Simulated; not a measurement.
# HfH2 (I4/mmm): settings compared

The runs below take HfH2 through relaxation of cell and atoms, with r2SCAN, r2SCAN+D3(BJ), r2SCAN+D3(BJ)-ATM, r2SCAN+D4, r2SCAN+rVV10.

All numbers are computed with an electronic-structure code; they aren't measurements. Logs are shortened: lines on timing, memory, paths and dates and some standing lists are left out, and cuts for length are marked.

## 1. The crystal as given

It takes space group I4/mmm (No. 139, tetragonal). The conventional cell has a = 3.478 Å, b = 3.478 Å, c = 4.361 Å, α = 90.00°, β = 90.00°, γ = 90.00°. Hf (site symmetry 4/mmm) has 8 H at 2.05 Å as nearest neighbours. H (site symmetry -4m2) is surrounded by 4 Hf at 2.05 Å and 2 H at 2.18 Å.

## 2. Relaxation of cell and atoms, r2SCAN

input.yaml

```yaml
crystal:
  lattice:
    - [-1.739, 1.739, 2.1805]
    - [1.739, -1.739, 2.1805]
    - [1.739, 1.739, -2.1805]
  atoms:
    - { symbol: Hf, position: [0.0, 0.0, 0.0] }
    - { symbol: H, position: [0.25, 0.75, 0.5] }
    - { symbol: H, position: [0.75, 0.25, 0.5] }
hamiltonian:
  xc: r2scan
  pseudopotentials: { kind: paw }
kpoints:
  mp_grid: { grid: [11, 11, 11] }
scf:
  occupations: { method: fermi_dirac, width: 0.05 }
output:
  forces: true
  stress: true
  eigenvalues: true
relax:
  f_tol: 0.01
  max_steps: 40
  cell: { stress_tol: 0.05 }
```

Potentials or basis: built-in PAW.

Command:

```console
dft run input.yaml --threads 2 --pin off --max-ram 5632MiB --backend cpu --events-out ev --progress --plain --runs-dir out
```

Standard output:

```text
Warning: RAYON_NUM_THREADS=2 ignored (pool sized by the plan → 2); use --threads N
Engine: dft, aarch64-unknown-linux-gnu
Pseudopotentials: kind: paw
Pseudopotential: Hf, paw, valence charge 26, recommended cutoff 500 eV (meta_gga), Hf.paw
Pseudopotential: H, paw, valence charge 1, recommended cutoff 500 eV (meta_gga), H.paw
Functional definition: r2SCAN
  parameter k0 = 0.174
  parameter k1 = 0.065
  parameter a1 = 4.9479
  exchange = r2scan_x(k0 = k0, k1 = k1, a1 = a1)
  correlation = r2scan_c
Crystal: 3 atoms, lattice volume = 26.376 Å³
Basis set: ecut = 500 eV, 651 PW (Γ), exchange–correlation on 96×96×96 points (64 copies of the dense FFT grid, shifted against one another)
Bands: 18, of which v1, the nominal top of the filled ones, is band 14 counted from 1 (13 counted from 0)
Symmetry: 16 space group operations
Space group: I4/mmm (ITA 139), of the structure as read, at distance tolerance 3.0e-5 Å
k-points: 126 of 1331
Non-local potential: Hf, projectors of the file, l = 0: 3, l = 1: 2, l = 2: 2, l = 3: 3
Non-local potential: H, projectors of the file, l = 0: 2, l = 1: 1
PAW form: soft (Blöchl's): semilocal exchange-correlation on the pseudo side does not see the compensation charge
PAW frozen core: Hf, regenerated for the run's functional (the file was generated under x = pbe(κ = 0.804, μ = 0.2195149727645171), c = pbe(β = 0.06672455060314922))
PAW one-centre angular grid: Hf, 974 points (default); XC on 160 Gauss nodes
PAW one-centre angular grid: H, 302 points (default); XC on 160 Gauss nodes
Initial density: superposition of atomic densities (neutral atoms: chi_scale 0, normalization atom), corrected by the library's trained network
Initial wavefunctions: pseudopotential atomic-orbital guess
Functional: x = r2scan, c = r2scan; τ floored in thin density (d = 2e-4 eV/Å³)
SCF iter   1: F=—  HF=-15766.531999 eV  |F-HF|=—  |Δ(HF+E_count)|=         —  Δρ=6.86e-3  dr2=7.72e-3  dr2_τ=3.76e-2  ethr=1.77e-3  ⟨swp⟩=4.6  Hψ=9254  notcnv=0
preconditioner: auto → Kerker (q_TF=auto, 2.756 Å⁻¹)  [metal: Δε(μ)=0.104 eV  Ē_g=19.567 eV  σ=0.050 eV  W_gap=0.44  n_scr=12 (ndim 8)  ℏωp=36.9 eV  f_vac=0.000  D(μ)=0.51/eV (n_scr^D=0)]
SCF iter   2: F=—  HF=-15766.548674 eV  |F-HF|=—  |Δ(HF+E_count)|=   1.67e-2  Δρ=3.84e-3  dr2=2.36e-3  dr2_τ=8.26e-4  ethr=2.76e-5  ⟨swp⟩=2.0  Hψ=5548  notcnv=0
SCF iter   3: F=—  HF=-15766.548499 eV  |F-HF|=—  |Δ(HF+E_count)|=   1.75e-4  Δρ=2.96e-3  dr2=1.35e-3  dr2_τ=9.28e-5  ethr=8.42e-6  ⟨swp⟩=2.2  Hψ=3857  notcnv=0
SCF iter   4: F=—  HF=-15766.549075 eV  |F-HF|=—  |Δ(HF+E_count)|=   5.76e-4  Δρ=1.06e-3  dr2=1.63e-4  dr2_τ=1.15e-5  ethr=4.83e-6  ⟨swp⟩=2.0  Hψ=4283  notcnv=0
SCF iter   5: F=—  HF=-15766.549131 eV  |F-HF|=—  |Δ(HF+E_count)|=   5.52e-5  Δρ=2.56e-4  dr2=1.04e-5  dr2_τ=5.43e-7  ethr=5.82e-7  ⟨swp⟩=2.0  Hψ=2710  notcnv=0
SCF iter   6: F=—  HF=-15766.549137 eV  |F-HF|=—  |Δ(HF+E_count)|=   6.12e-6  Δρ=4.91e-5  dr2=5.48e-7  dr2_τ=3.49e-8  ethr=3.71e-8  ⟨swp⟩=2.0  Hψ=3919  notcnv=0
SCF iter   7: F=-15766.549137 eV  HF=-15766.549137 eV  |F-HF|=4.75e-9  |Δ(HF+E_count)|=   5.25e-8  Δρ=1.00e-5  dr2=3.05e-8  dr2_τ=7.76e-10  ethr=3.57e-10  ⟨swp⟩=5.9  Hψ=10597  notcnv=0
SCF 1 converged in 7 iterations: F = -15766.549137 eV  dr2 = 3.05e-8
relax step   1: F+E_penalty+E_count = -15766.54913677 eV  Δ(F+E_penalty+E_count) = +0.000e0 eV  max|allowed force component| = 3.253e-19 eV/Å  Δτ_max = 0.0000 Å  P = -2.876 GPa  Ω = 26.376 Å³  (7 SCF iters, dr2 threshold 1.00e-7 eV, accepted)
Crystal: 3 atoms, lattice volume = 24.926 Å³
Basis set: ecut = 500 eV, 627 PW (Γ), exchange–correlation on 96×96×96 points (64 copies of the dense FFT grid, shifted against one another)
Initial density: handed on by an earlier stage of this run
Initial wavefunctions: those handed on with the density
iter 1 solved again at ethr=1.73e-5 eV; its pass at ethr=3.10e-3 eV (dr2=4.85e-3 eV) is discarded
SCF iter   1: F=—  HF=-15766.460079 eV  |F-HF|=—  |Δ(HF+E_count)|=         —  Δρ=5.30e-3  dr2=4.99e-3  dr2_τ=4.90e-2  ethr=1.73e-5  ⟨swp⟩=1.0  Hψ=12331  notcnv=0
preconditioner: auto → Kerker (q_TF=auto, 2.782 Å⁻¹)  [metal: Δε(μ)=0.017 eV  Ē_g=19.455 eV  σ=0.050 eV  W_gap=0.08  n_scr=12 (ndim 8)  ℏωp=37.9 eV  f_vac=0.000  D(μ)=0.48/eV (n_scr^D=0)]
SCF iter   2: F=—  HF=-15766.537156 eV  |F-HF|=—  |Δ(HF+E_count)|=   7.71e-2  Δρ=3.86e-3  dr2=2.90e-3  dr2_τ=1.21e-4  ethr=1.73e-5  ⟨swp⟩=2.0  Hψ=4536  notcnv=0
SCF iter   3: F=—  HF=-15766.536625 eV  |F-HF|=—  |Δ(HF+E_count)|=   5.31e-4  Δρ=9.22e-4  dr2=2.09e-4  dr2_τ=2.22e-5  ethr=1.04e-5  ⟨swp⟩=2.0  Hψ=3553  notcnv=0
SCF iter   4: F=—  HF=-15766.536567 eV  |F-HF|=—  |Δ(HF+E_count)|=   5.77e-5  Δρ=8.10e-4  dr2=1.08e-4  dr2_τ=1.14e-5  ethr=7.45e-7  ⟨swp⟩=2.0  Hψ=4056  notcnv=0
SCF iter   5: F=—  HF=-15766.536544 eV  |F-HF|=—  |Δ(HF+E_count)|=   2.25e-5  Δρ=2.67e-4  dr2=1.48e-5  dr2_τ=4.48e-7  ethr=3.85e-7  ⟨swp⟩=2.0  Hψ=3991  notcnv=0
SCF iter   6: F=—  HF=-15766.536546 eV  |F-HF|=—  |Δ(HF+E_count)|=   1.46e-6  Δρ=5.71e-5  dr2=1.12e-6  dr2_τ=9.01e-8  ethr=5.30e-8  ⟨swp⟩=2.4  Hψ=3513  notcnv=0
SCF iter   7: F=-15766.536546 eV  HF=-15766.536546 eV  |F-HF|=5.40e-8  |Δ(HF+E_count)|=  9.91e-10  Δρ=3.91e-5  dr2=2.62e-7  dr2_τ=1.04e-8  ethr=1.07e-9  ⟨swp⟩=5.5  Hψ=10234  notcnv=0
SCF 2 converged in 7 iterations: F = -15766.536546 eV  dr2 = 2.62e-7
relax step   2: F+E_penalty+E_count = -15766.53654581 eV  Δ(F+E_penalty+E_count) = +1.259e-2 eV  max|allowed force component| = 1.446e-19 eV/Å  Δτ_max = 0.0000 Å  P = +6.159 GPa  Ω = 24.926 Å³  energy of the carried Pulay correction = +3.449e-4 eV  (7 SCF iters, dr2 threshold 3.00e-7 eV, rejected (line search))
Crystal: 3 atoms, lattice volume = 25.895 Å³
Basis set: ecut = 500 eV, 635 PW (Γ), exchange–correlation on 96×96×96 points (64 copies of the dense FFT grid, shifted against one another)
iter 1 solved again at ethr=8.79e-6 eV; its pass at ethr=3.10e-3 eV (dr2=2.46e-3 eV) is discarded
SCF iter   1: F=—  HF=-15766.520632 eV  |F-HF|=—  |Δ(HF+E_count)|=         —  Δρ=3.66e-3  dr2=2.54e-3  dr2_τ=2.32e-2  ethr=8.79e-6  ⟨swp⟩=1.0  Hψ=12313  notcnv=0
preconditioner: auto → Kerker (q_TF=auto, 2.764 Å⁻¹)  [metal: Δε(μ)=0.078 eV  Ē_g=19.486 eV  σ=0.050 eV  W_gap=0.33  n_scr=12 (ndim 8)  ℏωp=37.2 eV  f_vac=0.000  D(μ)=0.51/eV (n_scr^D=0)]
SCF iter   2: F=—  HF=-15766.554201 eV  |F-HF|=—  |Δ(HF+E_count)|=   3.36e-2  Δρ=2.70e-3  dr2=1.51e-3  dr2_τ=6.10e-5  ethr=8.79e-6  ⟨swp⟩=2.0  Hψ=4536  notcnv=0
SCF iter   3: F=—  HF=-15766.553888 eV  |F-HF|=—  |Δ(HF+E_count)|=   3.14e-4  Δρ=8.53e-4  dr2=1.83e-4  dr2_τ=6.03e-6  ethr=5.39e-6  ⟨swp⟩=2.0  Hψ=3512  notcnv=0
SCF iter   4: F=—  HF=-15766.553865 eV  |F-HF|=—  |Δ(HF+E_count)|=   2.27e-5  Δρ=5.30e-4  dr2=4.94e-5  dr2_τ=2.76e-6  ethr=6.54e-7  ⟨swp⟩=2.0  Hψ=4053  notcnv=0
SCF iter   5: F=—  HF=-15766.553848 eV  |F-HF|=—  |Δ(HF+E_count)|=   1.75e-5  Δρ=1.61e-4  dr2=6.19e-6  dr2_τ=1.71e-7  ethr=1.76e-7  ⟨swp⟩=2.0  Hψ=4065  notcnv=0
SCF iter   6: F=—  HF=-15766.553846 eV  |F-HF|=—  |Δ(HF+E_count)|=   1.15e-6  Δρ=3.36e-5  dr2=4.46e-7  dr2_τ=1.47e-8  ethr=2.21e-8  ⟨swp⟩=2.6  Hψ=3431  notcnv=0
SCF iter   7: F=—  HF=-15766.553846 eV  |F-HF|=—  |Δ(HF+E_count)|=   4.54e-7  Δρ=1.77e-5  dr2=5.61e-8  dr2_τ=1.92e-9  ethr=1.59e-9  ⟨swp⟩=2.0  Hψ=4036  notcnv=0
SCF iter   8: F=—  HF=-15766.553846 eV  |F-HF|=—  |Δ(HF+E_count)|=   5.62e-9  Δρ=8.32e-6  dr2=1.18e-8  dr2_τ=3.49e-10  ethr=2.00e-10  ⟨swp⟩=2.0  Hψ=3499  notcnv=0
SCF iter   9: F=—  HF=-15766.553846 eV  |F-HF|=—  |Δ(HF+E_count)|=   2.25e-9  Δρ=1.19e-6  dr2=2.31e-10  dr2_τ=1.38e-11  ethr=4.22e-11  ⟨swp⟩=2.0  Hψ=2650  notcnv=0
SCF iter  10: F=-15766.553846 eV  HF=-15766.553846 eV  |F-HF|=3.64e-12  |Δ(HF+E_count)|=  1.26e-10  Δρ=1.34e-7  dr2=3.29e-12  dr2_τ=2.11e-13  ethr=1.00e-12  ⟨swp⟩=4.7  Hψ=12048  notcnv=0
SCF 3 converged in 10 iterations: F = -15766.553846 eV  dr2 = 3.29e-12
relax step   3: F+E_penalty+E_count = -15766.55384604 eV  Δ(F+E_penalty+E_count) = -4.709e-3 eV  max|allowed force component| = 1.084e-19 eV/Å  Δτ_max = 0.0000 Å  P = -0.154 GPa  Ω = 25.895 Å³  energy of the carried Pulay correction = +1.121e-4 eV  (10 SCF iters, accepted)
Crystal: 3 atoms, lattice volume = 25.869 Å³
iter 1 solved again at ethr=4.63e-9 eV; its pass at ethr=3.10e-3 eV (dr2=1.30e-6 eV) is discarded
SCF iter   1: F=—  HF=-15766.553842 eV  |F-HF|=—  |Δ(HF+E_count)|=         —  Δρ=9.34e-5  dr2=1.62e-6  dr2_τ=1.52e-5  ethr=4.63e-9  ⟨swp⟩=2.0  Hψ=11936  notcnv=0
preconditioner: auto → Kerker (q_TF=auto, 2.765 Å⁻¹)  [metal: Δε(μ)=0.081 eV  Ē_g=19.426 eV  σ=0.050 eV  W_gap=0.34  n_scr=12 (ndim 8)  ℏωp=37.2 eV  f_vac=0.000  D(μ)=0.50/eV (n_scr^D=0)]
SCF iter   2: F=—  HF=-15766.553865 eV  |F-HF|=—  |Δ(HF+E_count)|=   2.32e-5  Δρ=6.90e-5  dr2=9.74e-7  dr2_τ=3.86e-8  ethr=4.63e-9  ⟨swp⟩=2.0  Hψ=4045  notcnv=0
SCF iter   3: F=—  HF=-15766.553865 eV  |F-HF|=—  |Δ(HF+E_count)|=   1.87e-7  Δρ=1.78e-5  dr2=8.05e-8  dr2_τ=5.79e-9  ethr=3.48e-9  ⟨swp⟩=2.0  Hψ=3527  notcnv=0
SCF iter   4: F=-15766.553865 eV  HF=-15766.553865 eV  |F-HF|=3.84e-8  |Δ(HF+E_count)|=   1.48e-8  Δρ=1.40e-5  dr2=3.42e-8  dr2_τ=2.50e-9  ethr=2.28e-10  ⟨swp⟩=5.0  Hψ=8996  notcnv=0
SCF 4 converged in 4 iterations: F = -15766.553865 eV  dr2 = 3.42e-8
relax step   4: F+E_penalty+E_count = -15766.55386452 eV  Δ(F+E_penalty+E_count) = -1.848e-5 eV  max|allowed force component| = 1.988e-19 eV/Å  Δτ_max = 0.0000 Å  P = -0.001 GPa  Ω = 25.869 Å³  energy of the carried Pulay correction = +1.182e-4 eV  (4 SCF iters, dr2 threshold 6.37e-8 eV, accepted)
Initial wavefunctions: pseudopotential atomic-orbital guess (no wavefunctions were taken with the density)
iter 1 solved again at ethr=5.47e-9 eV; its pass at ethr=3.10e-3 eV (dr2=1.53e-6 eV) is discarded
SCF iter   1: F=—  HF=-15766.553751 eV  |F-HF|=—  |Δ(HF+E_count)|=         —  Δρ=2.86e-5  dr2=5.45e-8  dr2_τ=3.98e-8  ethr=5.47e-9  ⟨swp⟩=3.4  Hψ=16515  notcnv=0
preconditioner: auto → Kerker (q_TF=auto, 2.765 Å⁻¹)  [metal: Δε(μ)=0.081 eV  Ē_g=19.428 eV  σ=0.050 eV  W_gap=0.34  n_scr=12 (ndim 8)  ℏωp=37.2 eV  f_vac=0.000  D(μ)=0.50/eV (n_scr^D=0)]
SCF iter   2: F=—  HF=-15766.553751 eV  |F-HF|=—  |Δ(HF+E_count)|=   8.21e-8  Δρ=1.49e-5  dr2=1.25e-8  dr2_τ=6.72e-9  ethr=1.95e-10  ⟨swp⟩=2.0  Hψ=4039  notcnv=0
SCF iter   3: F=—  HF=-15766.553751 eV  |F-HF|=—  |Δ(HF+E_count)|=   1.96e-8  Δρ=8.50e-6  dr2=5.62e-9  dr2_τ=1.94e-9  ethr=4.47e-11  ⟨swp⟩=2.0  Hψ=3491  notcnv=0
SCF iter   4: F=—  HF=-15766.553751 eV  |F-HF|=—  |Δ(HF+E_count)|=   1.00e-8  Δρ=1.37e-6  dr2=4.07e-10  dr2_τ=2.34e-11  ethr=2.01e-11  ⟨swp⟩=2.0  Hψ=4042  notcnv=0
SCF iter   5: F=—  HF=-15766.553751 eV  |F-HF|=—  |Δ(HF+E_count)|=  2.00e-10  Δρ=2.73e-7  dr2=1.83e-11  dr2_τ=3.01e-12  ethr=1.00e-12  ⟨swp⟩=5.0  Hψ=12202  notcnv=0
SCF iter   6: F=-15766.553751 eV  HF=-15766.553751 eV  |F-HF|=7.28e-12  |Δ(HF+E_count)|=  2.18e-11  Δρ=1.29e-7  dr2=5.21e-12  dr2_τ=1.04e-13  ethr=1.00e-12  ⟨swp⟩=5.0  Hψ=9855  notcnv=0
SCF 5 converged in 6 iterations: F = -15766.553751 eV  dr2 = 5.21e-12
relax step   5: F+E_penalty+E_count = -15766.55375146 eV  Δ(F+E_penalty+E_count) = +1.131e-4 eV  max|allowed force component| = 2.891e-19 eV/Å  Δτ_max = 0.0000 Å  P = -0.004 GPa  Ω = 25.869 Å³  stress off target by 6.03e-3 GPa  SCF on the basis re-selected at this cell (its energy is not comparable with the rows above)  (6 SCF iters)
basis re-selected at this cell: Δ(F+E_penalty+E_count) = +1.131e-4 eV, ΔP = -0.003 GPa vs the last step (what re-selecting the basis moved, of the pressure what is left beyond the Pulay correction that the steps carried, after the strain that the cell walked since its last selection, with what the two solves' SCF thresholds leave and, on support functions, any second-order correction that the steps lacked; it is no measure of the basis error at this ecutwfc). This SCF's stress stands 6.03e-3 GPa from its target on what of the cell is left free (relax.cell.stress_tol is 5.00e-2 GPa) and its largest allowed force component is 2.89e-19 eV/Å (relax.f_tol is 1.00e-2 eV/Å): within both
SCF converged after 6 iterations
Free energy (F): -15766.553751 eV
Harris-Foulkes:  -15766.553751 eV  (|F-HF|=7.28e-12)
Internal energy: -15766.549506 eV  (E = F + TS)
E sigma→0 (E₀):  -15766.551629 eV
Entropy (-TS):   -0.004245 eV (-1.415 meV/atom)
Fermi energy:    18.788551 eV
--- Per-component energies (eV) ---
  E_band       = -9.974598
  E_kinetic    = 454.007781
  E_local      = -5304.485271  (includes V_loc(G=0)·N_el)
  E_nonlocal   = -1246.030820
  E_hartree    = 2484.654875
  E_xc         = -302.720995
  E_vxc        = -320.549590  (∫ρ·V_xc dr)
  E_paw        = -6952.352200  (= ΣΔE_a)
  E_vpaw       = 1422.068239  (= ΣTr[D̂ρ^β])
  E_aug_tail   = -0.000940  (compensation charges beyond the density's cutoff)
  E_vtau       = 15.706345  (kinetic-family band-sum trace: ∫τ·v_τ [+ j·A + Jᵃ·Aᵃ] dr)
  E_ewald      = -4899.943458
  E_core_change = 0.321522  (= ΣΔE_core)
  E_smearing   = -0.004245  (= −TS)
  E_closure    = -0.000000  (closes the sum)
  Σ components = -15766.553751   (vs F -15766.553751, Δ=0.00e0)
--- Forces (eV/Å), atoms counted from 1 ---
  atom   1  Hf    -0.00000000     0.00000000     0.00000000
  atom   2  H      0.00000000    -0.00000000     0.00000000
  atom   3  H     -0.00000000     0.00000000    -0.00000000
  max |Σ_I F_I| component: 2.71e-19 eV/Å
--- Stress (GPa, compression-positive) ---
       -0.002395      -0.000000       0.000000
       -0.000000      -0.002395      -0.000000
        0.000000      -0.000000      -0.006028
  P = ⅓ Tr σ = -0.0036 GPa (-0.036 kbar)
--- Band table (eV; the first three rows and the last of 126) ---
  k-point 0: bands = ["-45.6229", "-13.4361", "-13.4361", "-13.3800", "5.8424", "5.9612", "5.9612", "5.9741", "6.0032", "6.0032", "6.0278", "6.6899", "17.1153", "18.2612", "18.2612", "19.2755", "20.7030", "22.1998"]
  k-point 1: bands = ["-45.6192", "-13.4890", "-13.4446", "-13.3985", "5.8506", "5.9578", "5.9635", "5.9752", "5.9996", "6.0004", "6.0238", "6.9917", "15.6430", "18.5157", "19.4109", "20.0514", "20.3498", "22.0221"]
  k-point 2: bands = ["-45.6092", "-13.6274", "-13.4675", "-13.4478", "5.8741", "5.9552", "5.9697", "5.9780", "5.9905", "5.9931", "6.0139", "7.8479", "14.0632", "19.0639", "19.2666", "19.8290", "22.1556", "22.5564"]
  k-point 125: bands = ["-45.5598", "-13.9572", "-13.7354", "-13.7144", "5.9472", "5.9576", "5.9615", "5.9643", "5.9837", "6.0017", "6.0044", "10.4984", "13.7725", "14.8237", "22.6499", "23.5148", "23.8741", "23.9385"]
--- Relaxed structure (4 steps of the walk, 3 accepted, 1 SCFs on fresh bases) ---
  F+E_penalty+E_count = -15766.55375146 eV   max|allowed force component| = 2.891e-19 eV/Å   (the final SCF, on the basis selected at the relaxed cell)
  cell:  # Å, volume = 25.8695 Å³
    - [-1.7292192660248051, 1.7292192660248051, 2.1628540043753155]
    - [1.7292192660248051, -1.7292192660248051, 2.1628540043753155]
    - [1.7292192660248051, 1.7292192660248051, -2.1628540043753155]
  atoms:
    - { symbol: Hf, position: [-1.5476393551053908e-71, 1.7304574687205608e-36, 1.7304574687205608e-36] }
    - { symbol: H, position: [0.24999999999999997, 0.75, 0.49999999999999994] }
    - { symbol: H, position: [0.75, 0.24999999999999997, 0.49999999999999994] }
```

It took 15 s on 2 threads of Arm Neoverse V2, shared host; peak memory 0.43 GiB.

What came out:

| Item | Value |
| --- | --- |
| Free energy | -15766.5538 eV |
| Relaxed volume | 8.62 Å³/atom |
| Relaxed cell | a = 3.265 Å, b = 3.265 Å, c = 3.265 Å, α = 116.03°, β = 116.03°, γ = 97.02° |
| Space group after relaxing (to 0.05 Å) | I4/mmm (No. 139) |
| Energy gained by relaxing | 1.5 meV/atom |
| Ionic steps | 4 |
| Pressure after relaxing | 0.0 GPa |
| Band gap on the k mesh | none (metal or under the smearing width) |

Step by step:
| step | energy change (eV) | largest force (eV/Å) | volume (Å³) |
| --- | --- | --- | --- |
| 1 | 0.0000 | 0.0000 | 26.38 |
| 2 | -0.0047 | 0.0000 | 25.90 |
| 3 | -0.0047 | 0.0000 | 25.87 |
| 4 | -0.0046 | 0.0000 | 25.87 |

Final structure:
```cif
data_structure
_symmetry_space_group_name_H-M 'P 1'
_symmetry_Int_Tables_number 1
_cell_length_a 3.2647
_cell_length_b 3.2647
_cell_length_c 3.2647
_cell_angle_alpha 116.034
_cell_angle_beta 116.034
_cell_angle_gamma 97.019
_cell_volume 25.87
loop_
_atom_site_label
_atom_site_type_symbol
_atom_site_fract_x
_atom_site_fract_y
_atom_site_fract_z
_atom_site_occupancy
Hf1 Hf 0.00000 0.00000 0.00000 1
H1 H 0.25000 0.75000 0.50000 1
H2 H 0.75000 0.25000 0.50000 1
```

Levels at points of the mesh, in eV from the Fermi level:
```csv
k point,band 12,band 13,band 14,band 15,band 16,band 17
"(0.00, 0.00, 0.00)",-12.10,-1.67,-0.53,-0.53,0.49,1.91
```

Caveat: the plane-wave basis is chosen anew once the cell has moved, so the energies of steps on either side of that aren't comparable; the PAW data sets come from PBE, with cores solved anew for the run's functional, which leaves a small shift of forces and pressure. The run has no spin-orbit coupling, so splittings on Hf are missing.

(Continued in part 2 of 2.)
